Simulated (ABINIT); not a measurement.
Crystal: SiO2.

```
CELL_PARAMETERS angstrom
4.91497 0.00000 0.00000
-2.45748 4.25649 0.00000
0.00000 0.00000 5.43130
ATOMIC_POSITIONS crystal
Si 0.46891 0.00000 0.33333
Si 0.00000 0.46891 0.66667
Si 0.53109 0.53109 0.00000
O 0.85583 0.58661 0.88178
O 0.73078 0.14417 0.54844
O 0.41339 0.26922 0.21511
O 0.14417 0.73078 0.45156
O 0.58661 0.85583 0.11822
O 0.26922 0.41339 0.78489
```

The cell comes from a database or a generator and needn't be the stable form of this composition.

Base run:

- Program: ABINIT 10.8.3 (patched build)
- Functional: PBE
- Potentials or basis: JTH PAW PBE v2.0
- Cutoff: 626 eV
- k mesh: 6 × 6 × 5
- Occupations: fermi-dirac, width 0.05 eV
- Spin: no spin polarisation

Its results: band gap on the k mesh 5.93 eV, indirect (least direct gap 6.23 eV); pressure 3.5 GPa; largest force 0.146 eV/Å.

**Question.** The run is repeated on the same cell with these changes: functional from PBE to LDA; potentials or basis from JTH PAW PBE v2.0 to JTH PAW LDA v2.0. What comes out?

**Answer.** Band gap on the k mesh 5.68 eV, indirect (least direct gap 6.00 eV); pressure -3.3 GPa; largest force 0.155 eV/Å.

Caveats: the atomic spheres overlap.

Wall times with 9 atoms in the input: LDA band structure, 5.1 min; PBE band structure, 5.2 min. They ran on one thread of AMD EPYC 9R45 (Zen 5). Launch command: `abinit run.abi > log 2>&1`. Each time covers all that its run computed. The hosts were shared, so the times are rough.
